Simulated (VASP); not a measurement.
# HfO2 (Fm-3m) in VASP: notebook

One crystal, HfO2, is run at these levels: B3LYP5, PBEsol+D4, PBE+U; tasks: relaxation of cell and atoms, single point.

Everything below comes from runs of VASP 6.6.1. Logs are shortened: lines on timing, memory, paths and dates and some standing lists are left out, and cuts for length are marked.

**1. The structure**

Symmetry: Fm-3m, No. 225, cubic system. The conventional cell has a = 5.115 Å, b = 5.115 Å, c = 5.115 Å, α = 90.00°, β = 90.00°, γ = 90.00°. Around Hf (site symmetry m-3m) lie 8 O at 2.21 Å. O (site symmetry -43m) is surrounded by 4 Hf at 2.21 Å.

Measurements of this composition are mostly on another form, of space group No. 14.

**2. Relaxation of cell and atoms, B3LYP5**

Input file POSCAR:

```
HfO2
1.0
    0.0000000000      2.5575000000      2.5575000000
    2.5575000000      0.0000000000      2.5575000000
    2.5575000000      2.5575000000      0.0000000000
Hf O
1 2
Direct
    0.0000000000      0.0000000000      0.0000000000
    0.7500000000      0.7500000000      0.7500000000
    0.2500000000      0.2500000000      0.2500000000
```

Input file INCAR.step1:

```
SYSTEM = HfO2
PREC = Accurate
ENCUT = 600
EDIFF = 1E-5
ISMEAR = -1
SIGMA = 0.05
LREAL = .FALSE.
LASPH = .TRUE.
NELM = 100
ALGO = Normal
LWAVE = .TRUE.
LCHARG = .FALSE.
GGA = PE
NBANDS = 18
```

Input file INCAR.step2:

```
SYSTEM = HfO2
PREC = Accurate
ENCUT = 600
EDIFF = 1E-6
ISMEAR = -1
SIGMA = 0.05
LREAL = .FALSE.
LASPH = .TRUE.
NELM = 100
ALGO = Normal
ISIF = 3
LWAVE = .FALSE.
LCHARG = .FALSE.
GGA = B5
LHFCALC = .TRUE.
AEXX = 0.2
AGGAX = 0.72
AGGAC = 0.81
ALDAC = 0.19
PRECFOCK = Normal
HFRCUT = -1
IBRION = 2
NSW = 60
EDIFFG = -0.01
ISTART = 1
```

Input file KPOINTS:

```
Automatic mesh
0
G
  5 5 5
  0 0 0
```

Potentials or basis: VASP PAW PBE potentials, release 64 (Hf_pv, O).

On the command line:

```console
> cat potpaw_PBE.64/Hf_pv/POTCAR potpaw_PBE.64/O/POTCAR > POTCAR
> cp INCAR.step1 INCAR
> mpirun -np 1 vasp_std > vasp.out
> cp INCAR.step2 INCAR
> mpirun -np 1 vasp_std > vasp.out
```

OUTCAR:

```text
SYSTEM = HfO2
   PREC = Accurate
   ENCUT = 600
   EDIFF = 1E-6
   ISMEAR = -1
   LREAL = .FALSE.
   LASPH = .TRUE.
   NELM = 100
   ISIF = 3
   GGA = B5
   LHFCALC = .TRUE.
   AEXX = 0.2
   PRECFOCK = Normal
   IBRION = 2
   NSW = 60
   EDIFFG = -0.01
   ISTART = 1

 ion  position               nearest neighbor table
   1  0.000  0.000  0.000-   2 2.21   2 2.21   2 2.21   2 2.21   3 2.21   3 2.21   3 2.21   3 2.21

   2  0.750  0.750  0.750-   1 2.21   1 2.21   1 2.21   1 2.21
   3  0.250  0.250  0.250-   1 2.21   1 2.21   1 2.21   1 2.21

  LATTYP: Found a face centered cubic cell.
 ALAT       =     5.1150000000

  Lattice vectors:

 A1 = (   0.0000000000,   2.5575000000,   2.5575000000)
 A2 = (   2.5575000000,   0.0000000000,   2.5575000000)
 A3 = (   2.5575000000,   2.5575000000,   0.0000000000)

Analysis of symmetry for initial positions (statically):
=====================================================================
 Subroutine PRICEL returns:
 Original cell was already a primitive cell.

 Routine SETGRP: Setting up the symmetry group for a
 face centered cubic supercell.

 Subroutine GETGRP returns: Found 48 space group operations
 (whereof 48 operations were pure point group operations)
 out of a pool of 48 trial point group operations.

The static configuration has the point symmetry O_h .

Analysis of symmetry for dynamics (positions and initial velocities):
=====================================================================
 Subroutine PRICEL returns:
 Original cell was already a primitive cell.

 Routine SETGRP: Setting up the symmetry group for a
 face centered cubic supercell.

 Subroutine GETGRP returns: Found 48 space group operations
 (whereof 48 operations were pure point group operations)
 out of a pool of 48 trial point group operations.

The dynamic configuration has the point symmetry O_h .

 Subroutine INISYM returns: Found 48 space group operations
 (whereof 48 operations are pure point group operations),
 and found     1 'primitive' translations

----------------------------------------------------------------------------------------

                                     Primitive cell

  volume of cell :      33.4562

  direct lattice vectors                    reciprocal lattice vectors
     0.000000000  2.557500000  2.557500000    -0.195503421  0.195503421  0.195503421
     2.557500000  0.000000000  2.557500000     0.195503421 -0.195503421  0.195503421
     2.557500000  2.557500000  0.000000000     0.195503421  0.195503421 -0.195503421

  length of vectors
     3.616851186  3.616851186  3.616851186     0.338621859  0.338621859  0.338621859

  position of ions in fractional coordinates (direct lattice)
     0.000000000  0.000000000  0.000000000
     0.750000000  0.750000000  0.750000000
     0.250000000  0.250000000  0.250000000

  ion indices of the primitive-cell ions
   primitive index   ion index
                 1           1
                 2           2
                 3           3

----------------------------------------------------------------------------------------

 KPOINTS: Automatic mesh

Automatic generation of k-mesh.
 Grid dimensions read from file:
 generate k-points for:    5    5    5

 Generating k-lattice:

  Cartesian coordinates                     Fractional coordinates (reciprocal lattice)
    -0.039100684  0.039100684  0.039100684     0.200000000  0.000000000  0.000000000
     0.039100684 -0.039100684  0.039100684     0.000000000  0.200000000  0.000000000
     0.039100684  0.039100684 -0.039100684     0.000000000  0.000000000  0.200000000

  Length of vectors
     0.067724372  0.067724372  0.067724372

  Shift w.r.t. Gamma in fractional coordinates (k-lattice)
     0.000000000  0.000000000  0.000000000

 Subroutine IBZKPT returns following result:
 ===========================================

 Found     10 irreducible k-points:

 Following reciprocal coordinates:
            Coordinates               Weight
  0.000000  0.000000  0.000000      1.000000
  0.200000  0.000000  0.000000      8.000000
  0.400000  0.000000  0.000000      8.000000
  0.200000  0.200000  0.000000      6.000000
  0.400000  0.200000  0.000000     24.000000
 -0.400000  0.200000  0.000000     24.000000
 -0.200000  0.200000  0.000000     12.000000
  0.400000  0.400000  0.000000      6.000000
 -0.400000  0.400000  0.000000     12.000000
 -0.400000  0.400000  0.200000     24.000000
   k-points           NKPTS =     10   k-points in BZ     NKDIM =    125   number of bands    NBANDS=     15
   number of dos      NEDOS =    301   number of ions     NIONS =      3
   total plane-waves  NPLWV =  27000
   dimension x,y,z NGX =    30 NGY =   30 NGZ =   30
   dimension x,y,z NGXF=    60 NGYF=   60 NGZF=   60
   ions per type =               1   2
   NGX,Y,Z   is equivalent  to a cutoff of  13.79, 13.79, 13.79 a.u.
   NGXF,Y,Z  is equivalent  to a cutoff of  27.58, 27.58, 27.58 a.u.
 SYSTEM =  HfO2
   PREC   = accura    normal or accurate (medium, high low for compatibility)
   ISTART =      1    job   : 0-new  1-cont  2-samecut
   ICHARG =      0    charge: 1-file 2-atom 10-const
   ISPIN  =      1    spin polarized calculation?
   LNONCOLLINEAR =      F non collinear calculations
   LSORBIT =      F    spin-orbit coupling
   LASPH  =      T    aspherical Exc in radial PAW
   ENCUT  =  600.0 eV  44.10 Ry    6.64 a.u.   7.22  7.22  7.22*2*pi/ulx,y,z
   NELM   =    100;   NELMIN=  2; NELMDL=  0     # of ELM steps
   EDIFF  = 0.1E-05   stopping-criterion for ELM
   LREAL  =      F    real-space projection
   EDIFFG = -.1E-01   stopping-criterion for IOM
   NSW    =     60    number of steps for IOM
   IBRION =      2    ionic relax: 0-MD 1-quasi-New 2-CG
   NFREE  =      1    steps in history (QN), initial steepest desc. (CG)
   ISIF   =      3    stress and relaxation
   ISYM   =      3    0-nonsym 1-usesym 2-fastsym
   POTIM  = 0.5000    time-step for ionic-motion
   TEBEG  =    0.0;   TEEND  =   0.0 temperature during run
   PSTRESS=    0.0 pullay stress
   NELECT =      22.0000    total number of electrons
   NUPDOWN=      -1.0000    fix difference up-down
   EMIN   =  10.00;   EMAX   =-10.00  energy-range for DOS
   EFERMI =   0.00;   METHOD = LEGACY
   ISMEAR =    -1;   SIGMA  =   0.05  broadening in eV -4-tet -1-fermi 0-gaus
   EFERMI_NEDOS =   21; number of points for ismear=-14 and -15
   IALGO  =     38    algorithm
   IMIX   =      1    mixing-type and parameters
     AMIX     =   0.40;   BMIX     =  1.00
     AMIX_MAG =   1.60;   BMIX_MAG =  1.00
  volume/ion in A,a.u.               =      11.15        75.26
  Fermi-wavevector in a.u.,A,eV,Ry     =   1.423607  2.690227 27.574337  2.026657
  Thomas-Fermi vector in A             =   2.544186
   LORBIT       =      0    0 simple, 1 ext, 2 COOP (PROOUT), +10 PAW based schemes
   GGA     = B5    functional components
   LHFCALC =     T    Hartree Fock is set to
   PRECFOCK=normal    Normal, Fast or Accurate (Low or Medium for compatibility)
   ENCUT4O =  -1.0   cutoff for four orbital integrals eV
   NKREDX  =     1    reduce k-point grid by
   NKREDY  =     1    reduce k-point grid by
   NKREDZ  =     1    reduce k-point grid by
   AEXX    =    0.2000 exact exchange contribution
   HFSCREEN=    0.0000 screening length (either q_TF or 0.3 A-1)
   HFSCREENC=   0.0000 screening length for correlation (either q_TF or 0.3 A-1)
   ENCUTFOCK=  -1.0 apply spherical cutoff to Coloumb kernel
   IVDW    =     0    specifies the selected vdW correction
   LEPSILON=     F    determine dielectric tensor
   LRPA    =     F    only Hartree local field effects (RPA)
 conjugate gradient relaxation of ions
 non-spin polarized calculation
  energy-cutoff  :      600.00
  volume of cell :       33.46
 maximum number of plane-waves:      1139
 NGX is ok and might be reduce to    30
  NGX = 24; NGY = 24; NGZ = 24

--------------------------------------- Ionic step        1  -------------------------------------------

 number of electron      21.9999993 magnetization

 Free energy of the ion-electron system (eV)
  ---------------------------------------------------
  ext. energy  EPLUGINS =         0.00000000
  ---------------------------------------------------
  free energy    TOTEN  =       -35.64477230 eV

  energy without entropy =      -35.64477230  energy(sigma->0) =      -35.64477230

------------------------ aborting loop because EDIFF is reached ----------------------------------------

  FORCE on cell =-STRESS in cart. coord.  units (eV):
  Direction    XX          YY          ZZ          XY          YZ          ZX
  --------------------------------------------------------------------------------------
  -------------------------------------------------------------------------------------
  Total       -1.3036669     -1.3036669     -1.3036669      0.0000000     -0.0000000      0.0000000
  in kB      -62.4309995    -62.4309995    -62.4309995      0.0000000     -0.0000000      0.0000000
  external PRESSURE =     -62.4309995 kB  Pullay stress =       0.0000000 kB
[... 59 lines left out ...]
  energy  without entropy=      -35.6195883292  energy(sigma->0) =      -35.61958833

--------------------------------------- Ionic step        3  -------------------------------------------

 number of electron      21.9999996 magnetization

 Free energy of the ion-electron system (eV)
  ---------------------------------------------------
  ext. energy  EPLUGINS =         0.00000000
  ---------------------------------------------------
  free energy    TOTEN  =       -35.66097907 eV

  energy without entropy =      -35.66097907  energy(sigma->0) =      -35.66097907

 E-fermi :   4.2561     XC(G=0):  -9.3636

 val. band max:        3.1638572047   @ k =  -0.4000   0.4000   0.0000
 cond. band min:       9.1291172229   @ k =   0.0000   0.0000   0.0000
 fundamental gap:      5.9652600182
 Fermi energy:         4.2561330215

 k-point     1 :       0.0000    0.0000    0.0000
  band No.  band energies     occupation
      1     -27.4992      2.00000
      2     -27.4992      2.00000
      3     -27.4992      2.00000
      4     -16.6081      2.00000
      5     -13.4709      2.00000
      6      -2.2789      2.00000
      7      -2.2789      2.00000
      8      -2.2789      2.00000
      9       2.7272      2.00000
     10       2.7272      2.00000
     11       2.7272      2.00000
     12       9.1291      0.00000
     13       9.1291      0.00000
     14      11.3253      0.00000
     15      15.8952      0.00000
[... 190 lines left out ...]
  FREE ENERGIE OF THE ION-ELECTRON SYSTEM (eV)
  ---------------------------------------------------
  free  energy   TOTEN  =       -35.6609790686 eV

  energy  without entropy=      -35.6609790685  energy(sigma->0) =      -35.66097907

 reached required accuracy - stopping structural energy minimisation
```

It took 74 min on 1 thread of Intel Xeon Platinum 8259CL at 2.50GHz (Skylake/Cascade Lake), shared host; peak memory 0.19 GiB.

What came out:

```yaml
Free_energy: -35.6610 eV
Relaxed_volume: 10.88 Å³/atom
Relaxed_cell: a = 3.587 Å, b = 3.587 Å, c = 3.587 Å, α = 60.00°, β = 60.00°, γ = 60.00°
Space_group_after_relaxing_to_0.05_Å: Fm-3m (No. 225)
Energy_gained_by_relaxing: 5.4 meV/atom
Ionic_steps: 3
Pressure_after_relaxing: -0.1 GPa
Band_gap_on_the_k_mesh: 5.97 eV, indirect (least direct gap 6.34 eV)
```

Step by step:
| step | energy change (eV) | largest force (eV/Å) | pressure (GPa) | volume (Å³) |
| --- | --- | --- | --- | --- |
| 1 | 0.0000 | 0.0000 | -6.24 | 33.46 |
| 2 | 0.0252 | 0.0000 | 11.01 | 31.40 |
| 3 | -0.0162 | 0.0000 | -0.08 | 32.65 |

Final structure:
```
Hf O
1.0
     0.00000    2.53672    2.53672
     2.53672    0.00000    2.53672
     2.53672    2.53672    0.00000
Hf O
1 2
Direct
  0.00000 0.00000 0.00000
  0.75000 0.75000 0.75000
  0.25000 0.25000 0.25000
```

Caveat: the k mesh is coarse (spacing up to 0.43 Å⁻¹), so the values aren't converged, least of all with exact exchange; the PAW data sets were made with another functional, which shifts forces and pressure a little; spin-orbit coupling is left out, which moves the levels of the heavy elements; an odd mesh through Γ misses points on the zone boundary, where band edges often lie.

**3. Single point, PBEsol+D4**

Input file INCAR:

```
SYSTEM = HfO2
PREC = Accurate
ENCUT = 520
EDIFF = 1E-7
ISMEAR = 0
SIGMA = 0.05
LREAL = .False.
LASPH = .True.
NELM = 100
ALGO = Normal
ISIF = 2
LWAVE = .False.
LCHARG = .True.
GGA = PS
IVDW = 13
LELF = .True.
LVHAR = .True.
NBANDS = 18
```

Input file KPOINTS:

```
regular mesh
0
Gamma
  9 9 9
  0 0 0
```

POSCAR is that of step 2.

Potentials or basis: VASP PAW PBE potentials, release 64 (Hf_pv, O).

On the command line:

```console
> cat potpaw_PBE.64/Hf_pv/POTCAR potpaw_PBE.64/O/POTCAR > POTCAR
> mpirun -np 1 vasp_std > vasp.out
```

OUTCAR:

```text
SYSTEM = HfO2
   PREC = Accurate
   ENCUT = 520
   EDIFF = 1E-7
   ISMEAR = 0
   LREAL = .False.
   LASPH = .True.
   NELM = 100
   ISIF = 2
   GGA = PS
   IVDW = 13

 ion  position               nearest neighbor table
   1  0.000  0.000  0.000-   2 2.21   2 2.21   2 2.21   2 2.21   3 2.21   3 2.21   3 2.21   3 2.21

   2  0.750  0.750  0.750-   1 2.21   1 2.21   1 2.21   1 2.21
   3  0.250  0.250  0.250-   1 2.21   1 2.21   1 2.21   1 2.21

  LATTYP: Found a face centered cubic cell.
 ALAT       =     5.1150000000

  Lattice vectors:

[... 697 lines left out ...]

  Edisp (eV):   -0.32354

  FORCE on cell =-STRESS in cart. coord.  units (eV):
  Direction    XX          YY          ZZ          XY          YZ          ZX
  --------------------------------------------------------------------------------------
  -------------------------------------------------------------------------------------
  Total      -3.18528    -3.18528    -3.18528     0.00000    -0.00000     0.00000
  in kB    -152.53929  -152.53929  -152.53929     0.00000    -0.00000     0.00000
  external pressure =     -152.54 kB  Pullay stress =        0.00 kB

 VOLUME and BASIS-vectors are now :
 -----------------------------------------------------------------------------
  energy-cutoff  :      520.00
  volume of cell :       33.46
      direct lattice vectors                 reciprocal lattice vectors
     0.000000000  2.557500000  2.557500000    -0.195503421  0.195503421  0.195503421
     2.557500000  0.000000000  2.557500000     0.195503421 -0.195503421  0.195503421
     2.557500000  2.557500000  0.000000000     0.195503421  0.195503421 -0.195503421

 POSITION                                       TOTAL-FORCE (eV/Angst)
 -----------------------------------------------------------------------------------
      0.00000      0.00000      0.00000         0.000000     -0.000000      0.000000
      3.83625      3.83625      3.83625        -0.000000      0.000000      0.000000
      1.27875      1.27875      1.27875         0.000000     -0.000000     -0.000000
 -----------------------------------------------------------------------------------
    total drift:                                0.000000      0.000000      0.000000

  FREE ENERGIE OF THE ION-ELECTRON SYSTEM (eV)
  ---------------------------------------------------
  free  energy   TOTEN  =       -31.8821090935 eV

  energy  without entropy=      -31.8821090935  energy(sigma->0) =      -31.88210909
```

Wall time 16 s (1 thread of AMD EPYC 9R45 (Zen 5), shared host); peak memory 0.14 GiB.

What came out:

```yaml
Free_energy: -31.8821 eV
Pressure: -15.3 GPa
Band_gap_on_the_k_mesh: 3.71 eV, indirect (least direct gap 3.83 eV)
Dispersion_energy_per_atom: -0.108 eV
```

Levels at points of the mesh, in eV from the valence-band top:
| k point | band 7 | band 8 | band 9 | band 10 | band 11 | band 12 | band 13 | band 14 | band 15 | band 16 |
| --- | --- | --- | --- | --- | --- | --- | --- | --- | --- | --- |
| (0.00, 0.00, 0.00) | -5.19 | -5.19 | -0.55 | -0.55 | -0.55 | 3.77 | 3.77 | 5.49 | 10.14 | 10.14 |

Caveat: so large a pressure means that the cell lies far from this level's equilibrium, or that cutoff or potentials fall short; the potentials were made for another functional, which shifts forces and pressure; spin-orbit coupling is left out, which moves the levels of the heavy elements; an odd mesh through Γ misses points on the zone boundary, where band edges often lie.

(Continued in part 2 of 2.)
